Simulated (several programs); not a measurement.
Many methods on one cell: Be2C (Fm-3m)

Measured values to be reproduced:
- volume: 6.812 Å³ an atom (from the lattice constants; cubic cell edge; a printed reference work on crystal structures of metal borides and carbides, original work of 1972)

A 3-atom cell of Be2C (Fm-3m) from a materials database, relaxed with r2SCAN in the unnamed code, was computed with several methods. It is cubic, Fm-3m (No. 225); a = 4.321 Å in the conventional setting, 6.72 Å³ an atom. Be is surrounded by 4 C at 1.87 Å; C is surrounded by 8 Be at 1.87 Å. Calculated for a static, non-magnetic cell.

```
Be C
1.0
     0.00000    2.16049    2.16049
     2.16049    0.00000    2.16049
     2.16049    2.16049    0.00000
Be C
2 1
Cartesian
  3.2407 3.2407 3.2407
  1.0802 1.0802 1.0802
  0.0000 0.0000 0.0000
```

Gaps and times are for a single point on this cell; volume and bulk modulus come from each method's own relaxation or energy curve at fixed shape. Times are rough, from shared hosts (AMD EPYC 7571; AMD EPYC 7R13 Processor; Arm Neoverse V1), and each method has its own mesh and cell size. A dagger marks a closed or tiny gap in a crystal that DFT finds insulating: a failure of the method or a wrong SCF state. PM6 (MOPAC), PM7 (MOPAC), GFN1-xTB (tblite), GFN2-xTB (tblite) treat a cluster of cells at its zone centre, which samples few k points: where these miss a band edge, the gap comes out too large for that reason alone. Gaps from k meshes are read at a limited set of points (mesh, symmetry points, PBE's band edges), so each method's own least gap may be somewhat smaller. xTB and the PM methods were fitted mostly to molecules, and can miss a solid's gap by electronvolts. Minimal bases can be far off for gaps. PBE/DZVP lies far from plane-wave PBE here, an effect of basis or sampling. Times of the plane-wave ladder aren't listed, since it ran on unlike processors and cards. GLLB-SC's gap includes the derivative discontinuity. G0W0 is at finite bands, cutoff and mesh. d marks a direct gap, i an indirect one (no mark: not told apart), a dash a value that wasn't computed or didn't pass its checks.

```tsv
method	kind	gap (eV)	own volume (Å³/atom)	bulk modulus (GPa)	atoms computed	processor time
PBEsol	semilocal	–	6.68	–	3	–
light PBE (260 eV and a coarse mesh)	light plane-wave	1.06 i	–	–	3	0.43 s
LDA	semilocal	1.19 i	6.48	–	3	–
PBE	semilocal	1.17 i	6.76	202	3	–
r2SCAN	semilocal	1.53 i	6.72	207	3	–
PBE/single zeta (GPAW)	small basis	1.04 i	–	–	3	–
PM7 (MOPAC)	semi-empirical	9.64	–	–	cluster	–
GLLB-SC (GPAW)	model potential	2.00	–	–	3	–
PM6 (MOPAC)	semi-empirical	11.12	–	–	cluster	–
GFN1-xTB (tblite)	tight binding	3.95	–	–	cluster	–
G0W0@r2SCAN (220 eV screening cutoff)	many-body	2.14	–	–	3	–
PBE0	hybrid	2.60 i	–	–	3	–
G0W0@PBE (300 eV screening cutoff)	many-body	2.05	–	–	3	–
PBE/SZV (CP2K)	small basis	overlap 1.52†	–	–	3	–
HSE06	hybrid	1.91 i	6.65	–	3	–
r2SCAN0	hybrid	2.81 i	–	–	3	–
GFN2-xTB (tblite)	tight binding	3.95	6.94	198	cluster	–
PBE/DZVP (CP2K)	small basis	2.51 i	6.83	190	3	–
G0W0@HSE06 (220 eV screening cutoff)	many-body	2.32	–	–	3	–
G0W0@PBE0 (220 eV screening cutoff)	many-body	2.46	–	–	3	–
G0W0@LDA (140 eV screening cutoff)	many-body	1.91	–	–	3	–
Hartree-Fock	exact exchange	7.86 i	–	–	3	–
DDH-PBE0	hybrid	1.98 i	–	–	3	–
```

Against HSE06 (1.91 eV) and with closed or daggered gaps left aside, the nearest gap at the points sampled is that of G0W0@LDA (140 eV screening cutoff) (0.00 eV) and the farthest that of PM6 (MOPAC) (+9.21 eV). HSE06 is only a yardstick of convenience, and nearness to it can be luck.

Volumes against r2SCAN's: PBEsol -0.7 %, LDA -3.6 %, PBE +0.5 %, HSE06 -1.0 %, GFN2-xTB (tblite) +3.2 %, PBE/DZVP (CP2K) +1.6 %.

Comparison with experiment:
- Volume, measured 6.812 Å³ an atom: PBEsol -2.0 %, LDA -4.9 %, PBE -0.8 %, r2SCAN -1.3 %, HSE06 -2.3 %, GFN2-xTB (tblite) +1.9 %, PBE/DZVP (CP2K) +0.3 %.
The calculations are for a static lattice; samples hold vibrations, temperature and, in optical gaps, excitons. A measured value is shown where most reports agree with it, and only for the quantities listed.
